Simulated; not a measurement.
# ZrHg: what symmetry allows forces and stress to be

```xyz
2
Lattice="3.2100 -0.0381 0.0051 -0.0381 3.2100 -0.0051 0.0068 -0.0068 4.1283" Properties=species:S:1:pos:R:3 pbc="T T T"
Zr    1.6112    1.5607    2.0643
Hg   -0.0219    0.0219   -0.0001
```

Theory: DFT PBE, scalar-relativistic, plane waves, PAW.

Plane waves to 420 eV, a k mesh through Γ of 12×12×10 on the computed 2-atom cell and Gaussian smearing (0.10 eV); no spin polarisation.

This distorted cell has space group Cm, with 2 operations.

Without a calculation: in which directions can each atom feel a force?

A force must be left unchanged by every operation that keeps its atom in place, so it lies in the space that those operations leave fixed. Atoms that the group maps onto each other feel forces of one size.
```json
{"atom": "Zr1", "site symmetry": "m", "operations at the site": "2", "equivalent to atom": "1", "allowed force (Cartesian)": "in the plane normal to (0.71, 0.71, 0.00)"}
{"atom": "Hg2", "site symmetry": "m", "operations at the site": "2", "equivalent to atom": "2", "allowed force (Cartesian)": "in the plane normal to (0.71, 0.71, 0.00)"}
```

That leaves 4 independent force components of 6, tied by 2 conditions that the forces sum to zero, so 2 remain. A relaxation in this cell that keeps the symmetry moves the atoms in these directions alone.

And the stress tensor?

It must be invariant under the point group, which leaves 4 independent components: xx = yy. Further linear relations between components hold in this frame.

Do the computed values obey this?

Yes. Forces (eV/Å):
```
Zr1 -0.115  0.115  0.004
Hg2  0.115 -0.115 -0.004
```

Stress (GPa, compression positive, xx yy zz yz xz xy): 0.83 0.83 3.06 0.21 -0.21 0.74. The program imposes the same operations on density, forces and stress, so this confirms the analysis and is no independent test of the calculation.

Spin–orbit coupling is left out, which can shift energies with elements as heavy as these.

Run time: the PBE single point behind this (2 atoms in its input) took 24 s (wall time) on one thread (processor not recorded). The program was a development build.
